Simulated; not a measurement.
Theory: DFT PBE, scalar-relativistic, plane waves, PAW. Settings: cutoff 420 eV, Γ-centred meshes spaced at most about 0.3 Å⁻¹ (2π included), Gaussian smearing. No spin polarisation.

Temperature and zero-point effects are left out.

Two relaxed structures of PbO:

A.

Space group P4/nmm:1 (No. 129). a = 4.056 Å, b = 4.056 Å, c = 5.594 Å, α = 90.00°, β = 90.00°, γ = 90.00°
```tsv
atom	site	symmetry	x	y	z
Pb	2c	4mm	0.0000	0.5000	0.2129
O	2a	-4m2	0.0000	0.0000	0.0000
```

B.

Space group Pnma (No. 62). a = 12.771 Å, b = 3.588 Å, c = 3.764 Å, α = 90.00°, β = 90.00°, γ = 90.00°
```
atom  site  symmetry       x       y       z
  Pb    4c       .m.  0.1430  0.2500  0.1913
   O    4c       .m.  0.8156  0.2500  0.4309
```

**Question.** Which form is favoured at zero pressure, and by what margin per atom?

**Answer.** A is lower, by 43 meV/atom. A has the litharge type, space group P4/nmm (No. 129), 23.0 Å³/atom and a gap of 1.80 eV on its mesh; B has space group Pnma (No. 62), 21.6 Å³/atom and a gap of 1.93 eV. Counting O atoms around Pb (those within 1.25 times the shortest such distance or 1.15 times the sum of covalent radii), A has Pb 4 and B has Pb 3. In A, Pb has 4 O at 2.35 Å; O has 4 Pb at 2.35 Å and 4 O at 2.87 Å. In B, around Pb lie 3 O at 2.25–2.35 Å; O is surrounded by 3 Pb at 2.25–2.35 Å. Origin: A, reached from a measured cell (COD), among other starts; B, invented.

No dispersion correction is applied, so the spacing and binding between layers, chains or molecules are poorly described (P4/nmm, Pnma), and this can change margins and order among such cells. These runs have no spin–orbit coupling, which can matter for Pb. Kohn–Sham gaps at this level usually fall short of measured ones. The missing spin–orbit coupling can work the other way here. Cells relaxed within their symmetry can be saddle points.
